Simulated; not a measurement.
Runs of the program on ScCd. The structure is cubic, space group Pm-3m (No. 221). Conventional cell: a = 3.526 Å, b = 3.526 Å, c = 3.526 Å, α = 90.00°, β = 90.00°, γ = 90.00°. Around Cd (site symmetry m-3m) lie 8 Sc at 3.05 Å. Sc (site symmetry m-3m) is surrounded by 8 Cd at 3.05 Å. The cell comes from a database or a generator and needn't be the stable form of this composition.

```csv
task,level,potentials or basis,spin,U,cell,k mesh,cutoff (eV),smearing,driver,double counting,hubbard projectors,gap on the mesh (eV),pressure (GPa)
atomic charges,PBEsol+D3(BJ),NC,"non-collinear, ferromagnetic start, SOC",-,as given,8 × 8 × 8,1388,gaussian 0.15 eV,chain,-,-,none,(a)
atomic charges,BLYP,SSSP precision PAW,off,-,cell strained at random at fixed volume,6 × 6 × 6,1361,fermi-dirac 0.05 eV,chain,-,-,none,3.5
electric field gradients,PBE,SSSP precision PAW,off,-,volume scaled by 1.25,8 × 8 × 8,1361,gaussian 0.1 eV,chain,-,-,none,-8.7
single point,r2SCAN+D4+U,built-in PAW,off,Sc d U = 8 eV,as given,8 × 8 × 8,500,fermi-dirac 0.025 eV,calculator,amf,ortho-atomic (the default),-,-1.1
electric field gradients,PBE,SSSP precision PAW,off,-,volume scaled by 1.25,8 × 8 × 8,1361,gaussian 0.1 eV,-,-,-,none,-8.7
```

Task: Estimate the missing entries.

Result: (a) -5.7.

Caveats: pairwise dispersion overbinds metals, which lowers pressure and volume (some runs); the starting moments weren't kept (some runs); the thresholds are loose for stress (some runs); the potentials were made for another functional, which shifts forces and pressure (some runs); the PAW data sets were made with another functional, which shifts forces and pressure a little (some runs); the U is typed as a test and isn't derived for this compound (some runs).

A k mesh can miss the band edges, and rows without SOC leave out spin-orbit coupling on Cd.

A gap of «none» marks a metal or a gap under the smearing width.

Run times: 5 timed runs behind this (inputs of 2 atoms) took 4.6 s to 3.6 min of wall time each (median 6 s), on 2 threads of Arm Neoverse V1. For example: r2SCAN+D4+U single point, 4.6 s. The hosts were shared, and the program was a development build.
